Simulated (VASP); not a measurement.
# BaSnF4 (P4/nmm) in VASP: single point with PBE+D3(BJ)

Aim: the single point of BaSnF4 with PBE+D3(BJ).

Everything below comes from runs of VASP 6.6.1. Logs are shortened: lines on timing, memory, paths and dates and some standing lists are left out, and cuts for length are marked.

## (1) The cell of the first run

The structure is tetragonal, space group P4/nmm (No. 129). The conventional cell has a = 4.395 Å, b = 4.395 Å, c = 10.915 Å, α = 90.00°, β = 90.00°, γ = 90.00°. Ba (site symmetry 4mm) has 13 F at 2.64 to 3.49 Å within 3.5 Å. Sn (site symmetry 4mm) has 5 F at 2.10 to 2.29 Å within 2.8 Å. F (site symmetry 2mm) has 2 Sn at 2.29 Å and 6 F at 2.64 to 3.11 Å and 2 Ba at 2.99 Å within 3.2 Å. F (site symmetry -4m2) has 4 Ba at 2.64 Å and 10 F at 2.99 to 3.49 Å within 3.5 Å. F (site symmetry 4mm) has 1 Sn at 2.10 Å and 4 F at 2.64 Å within 2.8 Å.

## (2) Single point, PBE+D3(BJ)

Input file INCAR:

```
PREC = Accurate ; ENCUT = 520
EDIFF = 1E-6 ; ISMEAR = 0
SIGMA = 0.02 ; LREAL = F
LASPH = T ; NELM = 100
ALGO = Fast ; ISIF = 2
LWAVE = F ; LCHARG = F
GGA = PE ; IVDW = 12
NBANDS = 64
```

Input file KPOINTS:

```
regular mesh
0
Gamma
  6 6 2
```

Input file POSCAR:

```
BaSnF4
1.0
    4.3952146260      0.0000000000      0.0000000000
    0.0000000000      4.3952146260      0.0000000000
    0.0000000000      0.0000000000     10.9151583500
Ba Sn F
2 2 8
Direct
    0.0000000000      0.5000000000      0.6342453169
    0.5000000000      0.0000000000      0.3657546831
    0.0000000000      0.5000000000      0.1218855576
    0.5000000000      0.0000000000      0.8781144424
    0.0000000000      0.0000000000      0.8193942179
    0.5000000000      0.5000000000      0.8193942179
    0.5000000000      0.5000000000      0.1806057821
    0.0000000000      0.0000000000      0.1806057821
    0.0000000000      0.0000000000      0.5000000000
    0.5000000000      0.5000000000      0.5000000000
    0.0000000000      0.5000000000      0.3141999001
    0.5000000000      0.0000000000      0.6858000999
```

Potentials or basis: VASP PAW PBE potentials, release 64 (Ba_sv, Sn_d, F).

Command:

```bash
$ cat potpaw_PBE.64/Ba_sv/POTCAR potpaw_PBE.64/Sn_d/POTCAR potpaw_PBE.64/F/POTCAR > POTCAR
$ mpirun -np 1 vasp_std > vasp.out
```

OUTCAR:

```text
PREC = Accurate
   ENCUT = 520
   EDIFF = 1E-6
   ISMEAR = 0
   LREAL = F
   LASPH = T
   NELM = 100
   ISIF = 2
   GGA = PE
   IVDW = 12
 IVDW          = 12

 ion  position               nearest neighbor table
   1  0.000  0.500  0.634-   9 2.64  10 2.64   9 2.64  10 2.64   5 2.99   5 2.99   6 2.99   6 2.99
                            12 3.16  12 3.16  12 3.16  12 3.16   4 4.09   4 4.09   4 4.09   4 4.09
   2  0.500  0.000  0.366-   9 2.64  10 2.64  10 2.64   9 2.64   7 2.99   7 2.99   8 2.99   8 2.99
                            11 3.16  11 3.16  11 3.16  11 3.16   3 4.09   3 4.09   3 4.09   3 4.09
   3  0.000  0.500  0.122-  11 2.10   8 2.29   7 2.29   8 2.29   7 2.29   2 4.09   2 4.09   2 4.09
                             2 4.09
   4  0.500  0.000  0.878-  12 2.10   6 2.29   5 2.29   6 2.29   5 2.29   1 4.09   1 4.09   1 4.09
                             1 4.09
   5  0.000  0.000  0.819-   4 2.29   4 2.29   1 2.99   1 2.99
   6  0.500  0.500  0.819-   4 2.29   4 2.29   1 2.99   1 2.99
   7  0.500  0.500  0.181-   3 2.29   3 2.29   2 2.99   2 2.99
   8  0.000  0.000  0.181-   3 2.29   3 2.29   2 2.99   2 2.99
   9  0.000  0.000  0.500-   1 2.64   2 2.64   1 2.64   2 2.64
  10  0.500  0.500  0.500-   1 2.64   2 2.64   2 2.64   1 2.64
  11  0.000  0.500  0.314-   3 2.10   2 3.16   2 3.16   2 3.16   2 3.16
  12  0.500  0.000  0.686-   4 2.10   1 3.16   1 3.16   1 3.16   1 3.16

  LATTYP: Found a simple tetragonal cell.
 ALAT       =     4.3952146260
 C/A-ratio  =     2.4834187358

  Lattice vectors:

 A1 = (   4.3952146260,   0.0000000000,   0.0000000000)
 A2 = (   0.0000000000,   4.3952146260,   0.0000000000)
 A3 = (   0.0000000000,   0.0000000000,  10.9151583500)

Analysis of symmetry for initial positions (statically):
=====================================================================
 Subroutine PRICEL returns:
 Original cell was already a primitive cell.

 Routine SETGRP: Setting up the symmetry group for a
 simple tetragonal supercell.

 Subroutine GETGRP returns: Found 16 space group operations
 (whereof  8 operations were pure point group operations)
 out of a pool of 16 trial point group operations.

The static configuration has the point symmetry D_2d.
 The point group associated with its full space group is D_4h.

Analysis of symmetry for dynamics (positions and initial velocities):
=====================================================================
 Subroutine PRICEL returns:
 Original cell was already a primitive cell.

 Routine SETGRP: Setting up the symmetry group for a
 simple tetragonal supercell.

 Subroutine GETGRP returns: Found 16 space group operations
 (whereof  8 operations were pure point group operations)
[... 134 lines left out ...]
   EFERMI_NEDOS =   21; number of points for ismear=-14 and -15
   IALGO  =     68    algorithm
   IMIX   =      4    mixing-type and parameters
     AMIX     =   0.40;   BMIX     =  1.00
     AMIX_MAG =   1.60;   BMIX_MAG =  1.00
  volume/ion in A,a.u.               =      17.57       118.58
  Fermi-wavevector in a.u.,A,eV,Ry     =   1.293469  2.444301 22.763375  1.673061
  Thomas-Fermi vector in A             =   2.425112
   LORBIT       =      0    0 simple, 1 ext, 2 COOP (PROOUT), +10 PAW based schemes
   GGA     = PE    functional components
   LHFCALC =     F    Hartree Fock is set to
   AEXX    =    0.0000 exact exchange contribution
   IVDW    =    12    specifies the selected vdW correction
   LEPSILON=     F    determine dielectric tensor
   LRPA    =     F    only Hartree local field effects (RPA)
 non-spin polarized calculation
 RMM-DIIS sequential band-by-band and
 Gauss-broadening in eV      SIGMA  =   0.02
  energy-cutoff  :      520.00
  volume of cell :      210.86
 maximum number of plane-waves:      5720
 NGX is ok and might be reduce to    36
   NGX = 17   NGY = 17   NGZ = 41

 number of electron     103.9999920 magnetization

 Free energy of the ion-electron system (eV)
  ---------------------------------------------------
  ext. energy  EPLUGINS =         0.00000000
  ---------------------------------------------------
  free energy    TOTEN  =       -62.93418156 eV

  energy without entropy =      -62.93418156  energy(sigma->0) =      -62.93418156

 E-fermi :   1.5219     XC(G=0):  -9.3433

 val. band max:        1.4155550434   @ k =   0.3333   0.3333   0.0000
 cond. band min:       4.9666481975   @ k =   0.5000   0.5000   0.0000
 fundamental gap:      3.5510931541
 Fermi energy:         1.5219446016

 k-point     1 :       0.0000    0.0000    0.0000
  band No.  band energies     occupation
      1     -23.7371      2.00000
      2     -23.5631      2.00000
      3     -20.8547      2.00000
      4     -20.8454      2.00000
      5     -20.7371      2.00000
      6     -20.7293      2.00000
[... 1329 lines left out ...]
     63       9.5249      0.00000
     64       9.9648      0.00000

------------------------ aborting loop because EDIFF is reached ----------------------------------------

 Edisp (eV)   -1.71598

 E8    (eV) :    -0.7670

  FORCE on cell =-STRESS in cart. coord.  units (eV):
  Direction    XX          YY          ZZ          XY          YZ          ZX
  --------------------------------------------------------------------------------------
  -------------------------------------------------------------------------------------
  Total       0.66645     0.66645     0.61264     0.00000     0.00000     0.00000
  in kB       5.06396     5.06396     4.65510     0.00000     0.00000     0.00000
  external pressure =        4.93 kB  Pullay stress =        0.00 kB

 VOLUME and BASIS-vectors are now :
 -----------------------------------------------------------------------------
  energy-cutoff  :      520.00
  volume of cell :      210.86
      direct lattice vectors                 reciprocal lattice vectors
     4.395214626  0.000000000  0.000000000     0.227520175  0.000000000  0.000000000
     0.000000000  4.395214626  0.000000000     0.000000000  0.227520175  0.000000000
     0.000000000  0.000000000 10.915158350     0.000000000  0.000000000  0.091615712

 POSITION                                       TOTAL-FORCE (eV/Angst)
 -----------------------------------------------------------------------------------
      0.00000      2.19761      6.92289        -0.000000     -0.000000      0.088075
      2.19761      0.00000      3.99227         0.000000     -0.000000     -0.088075
      0.00000      2.19761      1.33040        -0.000000      0.000000     -0.107900
      2.19761      0.00000      9.58476         0.000000     -0.000000      0.107900
      0.00000      0.00000      8.94382        -0.000000     -0.000000      0.007131
      2.19761      2.19761      8.94382         0.000000     -0.000000      0.007131
      2.19761      2.19761      1.97134        -0.000000     -0.000000     -0.007131
      0.00000      0.00000      1.97134        -0.000000     -0.000000     -0.007131
      0.00000      0.00000      5.45758        -0.000000      0.000000      0.000000
      2.19761      2.19761      5.45758        -0.000000     -0.000000      0.000000
      0.00000      2.19761      3.42954         0.000000     -0.000000      0.054872
      2.19761      0.00000      7.48562        -0.000000     -0.000000     -0.054872
 -----------------------------------------------------------------------------------
    total drift:                                0.000000     -0.000000      0.000000

  FREE ENERGIE OF THE ION-ELECTRON SYSTEM (eV)
  ---------------------------------------------------
  free  energy   TOTEN  =       -64.6501606183 eV

  energy  without entropy=      -64.6501606183  energy(sigma->0) =      -64.65016062
```

OSZICAR:

```text
N       E                     dE             d eps       ncg     rms          rms(c)
DAV:   1     0.143972777648E+04    0.14397E+04   -0.49658E+04  2904   0.196E+03
DAV:   2     0.178019104584E+03   -0.12617E+04   -0.12028E+04  2920   0.607E+02
DAV:   3    -0.528123260894E+02   -0.23083E+03   -0.22660E+03  2808   0.225E+02
[... 12 lines left out ...]
RMM:  62    -0.629341645706E+02   -0.77836E-05   -0.90247E-05  1358   0.950E-03    0.126E-02
RMM:  63    -0.629341647670E+02   -0.19642E-06   -0.12439E-05  1272   0.908E-03    0.127E-02
RMM:  64    -0.629341736860E+02   -0.89190E-05   -0.98461E-05  1258   0.882E-03    0.131E-02
RMM:  65    -0.629341769101E+02   -0.32241E-05   -0.42265E-05  1250   0.867E-03    0.133E-02
RMM:  66    -0.629341815994E+02   -0.46893E-05   -0.55306E-05  1223   0.809E-03    0.136E-02
RMM:  67    -0.629341815637E+02    0.35654E-07   -0.77680E-06  1259   0.801E-03
   1 F= -.64650161E+02 E0= -.64650161E+02  d E =-.581600E-15
```

stdout:

```text
POSCAR found type information on POSCAR BaSnF
 POSCAR found :  3 types and      12 ions
 scaLAPACK will be used
 LDA part: xc-table for (Slater+PW92), standard interpolation
 POSCAR, INCAR and KPOINTS ok, starting setup
 FFT: planning ... GRIDC
 FFT: planning ... GRID_SOFT
 FFT: planning ... GRID
 WAVECAR not read
 entering main loop
WARNING in EDDRMM: call to ZHEGV failed, returncode =   6  3     51
WARNING in EDDRMM: call to ZHEGV failed, returncode =   6  3     29
WARNING in EDDRMM: call to ZHEGV failed, returncode =   6  3     52
WARNING in EDDRMM: call to ZHEGV failed, returncode =   6  3     48
WARNING in EDDRMM: call to ZHEGV failed, returncode =   6  3     48
WARNING in EDDRMM: call to ZHEGV failed, returncode =   6  3     46
WARNING in EDDRMM: call to ZHEGV failed, returncode =   8  4     52
WARNING in EDDRMM: call to ZHEGV failed, returncode =   6  3     44
WARNING in EDDRMM: call to ZHEGV failed, returncode =   6  3     46
WARNING in EDDRMM: call to ZHEGV failed, returncode =   6  3     46
[... 20 lines left out ...]
WARNING in EDDRMM: call to ZHEGV failed, returncode =   6  3     61
WARNING in EDDRMM: call to ZHEGV failed, returncode =   6  3     40
WARNING in EDDRMM: call to ZHEGV failed, returncode =   6  3     59
WARNING in EDDRMM: call to ZHEGV failed, returncode =   8  4     56
WARNING in EDDRMM: call to ZHEGV failed, returncode =   8  4     45
WARNING in EDDRMM: call to ZHEGV failed, returncode =   8  4     45
WARNING in EDDRMM: call to ZHEGV failed, returncode =   8  4     64
WARNING in EDDRMM: call to ZHEGV failed, returncode =   6  3     41
WARNING in EDDRMM: call to ZHEGV failed, returncode =   8  4     46
WARNING in EDDRMM: call to ZHEGV failed, returncode =   6  3     45
```

Wall time 20 min (1 thread of Intel Xeon Platinum 8488C (Sapphire Rapids), shared host); peak memory 0.47 GiB.

What came out:

```yaml
Free_energy: -64.6502 eV
Pressure: 0.5 GPa
Largest_force: 0.108 eV/Å
Band_gap_on_the_k_mesh: 3.55 eV (least direct gap 3.58 eV)
Dispersion_energy_per_atom: -0.143 eV
```

Forces on the atoms (eV/Å):
```
Ba   0.000  0.000  0.088
Ba   0.000  0.000 -0.088
Sn   0.000  0.000 -0.108
Sn   0.000  0.000  0.108
F    0.000  0.000  0.007
F    0.000  0.000  0.007
F    0.000  0.000 -0.007
F    0.000  0.000 -0.007
F    0.000  0.000  0.000
F    0.000  0.000  0.000
F    0.000  0.000  0.055
F    0.000  0.000 -0.055
```

Caveat: spin-orbit coupling is left out, which moves the levels of the heavy elements.
